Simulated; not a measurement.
**Ga: a single-point run**

Aim: a sound single-point run of Ga. The structure is shown as the input types it.

Computed with an electronic-structure code (Kohn-Sham DFT, with the functional, basis and potentials that each input names (as first typed), unless a step's input says otherwise).

### Step 1. Starting point

Symmetry: Cmce, No. 64, orthorhombic system. Conventional cell: a = 4.432 Å, b = 7.598 Å, c = 4.556 Å, α = 90.00°, β = 90.00°, γ = 90.00°. Ga (site symmetry m) is surrounded by 7 Ga at 2.49 to 2.75 Å.

Coordinates:

```xyz
4
Lattice="2.2160 -3.7990 0.0000 2.2160 3.7990 0.0000 0.0000 0.0000 4.5555" Properties=species:S:1:pos:R:3 pbc="T T T"
Ga    2.2160   -1.1830    1.8924
Ga    2.2160   -2.6160    4.1701
Ga    2.2160    1.1830    2.6631
Ga    2.2160    2.6160    0.3854
```

### Step 2. The calculation

File input.yaml:

```yaml
crystal:
  lattice:
    - [2.2160233304, -3.7989918401, 0.0]
    - [2.2160233304, 3.7989918401, 0.0]
    - [0.0, 0.0, 4.55550353]
  atoms:
    - { symbol: Ga, position: [0.65569572, 0.34430428, 0.41540139] }
    - { symbol: Ga, position: [0.84430428, 0.15569572, 0.91540139] }
    - { symbol: Ga, position: [0.34430428, 0.65569572, 0.58459861] }
    - { symbol: Ga, position: [0.15569572, 0.84430428, 0.08459861] }
kpoints:
  mp_grid: { grid: [9, 9, 7] }
  band_path:
    path:
      - [0.0, 0.0, 0.0]
      - [-0.5, 0.5, 0.0]
      - [-0.3350652032, 0.6649347968, 0.0]
      - [0.3350652032, 0.3350652032, 0.0]
      - [0.0, 0.0, 0.0]
      - [0.0, 0.0, 0.5]
      - [0.3350652032, 0.3350652032, 0.5]
      - [-0.3350652032, 0.6649347968, 0.5]
      - [-0.5, 0.5, 0.5]
    npoints: 8
scf:
  occupations: { method: fermi_dirac, width: 0.03 }
  max_iter: 80
hamiltonian:
  xc: r2scan
  pseudopotentials: { kind: paw }
  hubbard: { sites: [{ species: Ga, l: f, u_eff: 30.0 }] }
output:
  forces: true
  stress: true
  eigenvalues: true
  efg: { contact_densities: true }
  populations: true
```

The run is started by

```bash
dft run input.yaml --threads 1 --pin off --max-ram 4096MiB --backend cpu --events-out ev --progress --plain --runs-dir out
```

Log:

```text
Error: inconsistent input (hamiltonian.hubbard.sites[].l, hamiltonian.hubbard.sites[].shell): the file of Ga doesn't list 4f, and it can't be added: PBE doesn't bind the shell 4f of the free atom, whose level lies at +1.02 eV. Type an atom or ion with it (hamiltonian.pseudopotentials.projection_atoms), take another file or name another shell
```

Wall time 0.15 s (1 thread, shared host).

### Step 3. Diagnosis

The program refused the input before any cycle. The line that matters: «inconsistent input (hamiltonian.hubbard.sites[].l, hamiltonian.hubbard.sites[].shell): the file of Ga doesn't list 4f, and it can't be added: PBE doesn't bind the shell 4f of the free atom, whose level lies at +1.02 eV ...»

The suspect setting: hamiltonian.hubbard.sites is [{species: Ga, l: f, u_eff: 30.0}]. The Hubbard term names a species or shell that the system's potentials don't have.

What to do: delete hamiltonian.hubbard.sites.

### Step 4. Second try

Level of this run: DFT, r2SCAN, all-electron PAW with datasets made for the crystal, scalar-relativistic.

Other changes include scf.max_iter, hamiltonian.pseudopotentials, output requests.

input.yaml: that of step 2 with these lines changed.

```diff
@@ -26,7 +26,5 @@
   occupations: { method: fermi_dirac, width: 0.03 }
-  max_iter: 80
 hamiltonian:
   xc: r2scan
-  pseudopotentials: { kind: paw }
-  hubbard: { sites: [{ species: Ga, l: f, u_eff: 30.0 }] }
+  pseudopotentials: { kind: all_electron, datasets: crystal }
 output:
@@ -36,2 +34 @@
   efg: { contact_densities: true }
-  populations: true
```

The run is started by

```bash
dft run input.yaml --threads 1 --pin off --max-ram 4096MiB --backend cpu --events-out ev --progress --plain --runs-dir out
```

Excerpt of the output:

```text
[...]
Basis set: ecut = 300 eV, 901 PW (Γ), exchange–correlation on 108×108×108 points (27 copies of the dense FFT grid, shifted against one another)
[...]
k-points: 100 of 567
[...]
SCF iter   1: F=—  HF=-211635.259953 eV  |F-HF|=—  |Δ(HF+E_count)|=         —  Δρ=2.56e-2  dr2=4.40e-1  dr2_τ=8.05e-3  ethr=8.47e-4  ⟨swp⟩=3.5  Hψ=16185  notcnv=0
preconditioner: auto → Kerker (q_TF=auto, 2.557 Å⁻¹)  [metal: Δε(μ)=0.012 eV  Ē_g=16.572 eV  σ=0.030 eV  W_gap=0.10  n_scr=20 (ndim 8)  ℏωp=30.6 eV  f_vac=0.000  D(μ)=0.85/eV (n_scr^D=2)]
SCF iter   2: F=—  HF=-211635.352032 eV  |F-HF|=—  |Δ(HF+E_count)|=   9.21e-2  Δρ=1.79e-2  dr2=2.18e-1  dr2_τ=1.66e-5  ethr=8.46e-4  ⟨swp⟩=2.0  Hψ=6403  notcnv=0  defer=1
[...]
SCF iter   9: F=—  HF=-211635.438584 eV  |F-HF|=—  |Δ(HF+E_count)|=   4.33e-7  Δρ=1.14e-5  dr2=1.36e-7  dr2_τ=6.35e-11  ethr=5.47e-9  ⟨swp⟩=3.0  Hψ=7337  notcnv=0  defer=1
SCF iter  10: F=-211635.438584 eV  HF=-211635.438584 eV  |F-HF|=5.15e-9  |Δ(HF+E_count)|=   4.18e-8  Δρ=2.72e-6  dr2=5.35e-9  dr2_τ=4.51e-12  ethr=2.62e-10  ⟨swp⟩=3.0  Hψ=6522  notcnv=0
[...]
SCF converged after 10 iterations
Free energy (F): -211635.438585 eV
[...]
E sigma→0 (E₀):  -211635.437294 eV
[...]
Fermi energy:    11.223058 eV
[...]
  P = ⅓ Tr σ = 0.0631 GPa (0.631 kbar)
[...]
```

It took 1.9 min on 1 thread, shared host.

### Step 5. Summary of results

| quantity | value |
| --- | --- |
| first try | refused |
| cause | U on a missing shell |
| second try | converged, 10 SCF cycles |
| total energy | -211635.4386 eV |
| pressure | 0.06 GPa |
| gap on the mesh | none (metal on this mesh) |
| largest force | 0.009 eV/Å |

**Reading.** With the input mended the run converges in 10 SCF cycles. The largest force in the second run is 0.009 eV/Å, so the atoms are close to their relaxed places.
